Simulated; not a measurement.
TiTe2:

```
Te Ti
1.0
     3.77700    0.00000    0.00000
    -1.88850    3.27098    0.00000
     0.00000    0.00000    6.49800
Te Ti
2 1
Direct
  0.33333 0.66667 0.73720
  0.66667 0.33333 0.26280
  0.00000 0.00000 0.00000
```

Base run:

| Property | Result |
| --- | --- |
| Program | unnamed code |
| Functional | LDA |
| Potentials or basis | all-electron LAPW, scalar-relativistic |
| Cutoff | 221 eV (chosen from the basis error) |
| Basis error allowed | 0.002 eV/atom |
| k mesh | 8 × 8 × 4 |
| Occupations | fermi-dirac, width 0.05 eV |
| Spin | no spin polarisation |

Its results: pressure -4.1 GPa; largest force 0.308 eV/Å.

Task: The run is repeated on the same cell with these changes: functional from LDA to r2SCAN. What comes out?

Result: Pressure 0.9 GPa; largest force 0.219 eV/Å.

Wall times with 3 atoms in the input: LDA band structure, 13 s; r2SCAN band structure, 16 s. They ran on 2 threads of Arm Neoverse V2. Each time covers all that its run computed. The hosts were shared, so the times are rough. The program was a development build.
